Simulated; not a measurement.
**Where the states of CsHgF$_{3}$ lie**

```cif
data_structure
_symmetry_space_group_name_H-M 'P 1'
_symmetry_Int_Tables_number 1
_cell_length_a 4.5700
_cell_length_b 4.5700
_cell_length_c 4.5700
_cell_angle_alpha 90.000
_cell_angle_beta 90.000
_cell_angle_gamma 90.000
_cell_volume 95.44
loop_
_atom_site_label
_atom_site_type_symbol
_atom_site_fract_x
_atom_site_fract_y
_atom_site_fract_z
_atom_site_occupancy
Cs1 Cs 0.00000 0.00000 0.00000 1
Hg1 Hg 0.50000 0.50000 0.50000 1
F1 F 0.00000 0.50000 0.50000 1
F2 F 0.50000 0.00000 0.50000 1
F3 F 0.50000 0.50000 0.00000 1
```

The runs use the primitive cell with vectors (4.570, 0.000, 0.000), (0.000, 4.570, 0.000), (0.000, 0.000, 4.570) Å, to which the k mesh refers.

The cell is COD entry 1527533, as deposited and not checked against the literature; nothing was relaxed.

No spin–orbit coupling, which matters for the heavy atoms here.

All numbers below come from an electronic-structure code, DFT, PBE, all-electron LAPW, scalar-relativistic.

Sampling and basis: a Γ-centred 5×5×5 k mesh, Fermi–Dirac smearing of 0.03 eV, basis error target 0.5 meV/atom, no spin polarisation.

(1) Which of the resolved shells contributes most in the top eV of the valence band?

(2) Where is the centre of the filled Hg 5d states between -14 eV and the top of the filled states?

(3) Tabulate the density of states.

Results:

(1) F 2p, with 61 % of all states there; Hg 5d follows with 36 %.

(2) -4.23 eV from the valence-band top.

(3) States per eV and cell, averaged over 0.6 eV, from -5.7 to 3.7 eV, with energies (bin centres) from the valence-band top; empty bins are left out. The partial columns, the largest 5 alone, are projections on Löwdin-orthogonalised atomic shells (those that the program's projection atoms carry: the occupied ones and, for some elements, an empty d or f shell; other empty shells have no column), summed over atoms of an element. Weights on diffuse s and p shells depend on that basis and aren't pure angular character.
```tsv
E (eV)	total	F 2p	Hg 5d	Cs 5p	Hg 6s	Cs 6s
-5.5	2.65	0.96	1.04	0.49	0.12	0.00
-4.9	7.66	1.97	4.97	0.42	0.24	0.02
-4.3	5.24	0.83	4.00	0.35	0.03	0.00
-3.7	1.73	1.37	0.27	0.04	0.01	0.00
-3.1	1.51	0.77	0.58	0.01	0.09	0.00
-2.5	9.86	8.84	0.59	0.16	0.06	0.09
-1.9	11.34	9.42	1.53	0.20	0.04	0.03
-1.3	1.64	1.04	0.53	0.01	0.04	0.00
-0.7	1.25	0.75	0.45	0.00	0.03	0.00
-0.1	0.80	0.50	0.29	0.00	0.00	0.00
1.1	0.03	0.00	0.00	0.00	0.02	0.01
1.7	0.18	0.03	0.00	0.00	0.10	0.03
2.3	0.33	0.06	0.00	0.00	0.19	0.04
2.9	0.63	0.15	0.01	0.01	0.37	0.05
3.5	1.08	0.28	0.02	0.01	0.66	0.05
```

Run time: the run behind this (5 atoms in its input) took 51 s (wall time) on 2 threads (processor not recorded). The program was a development build.
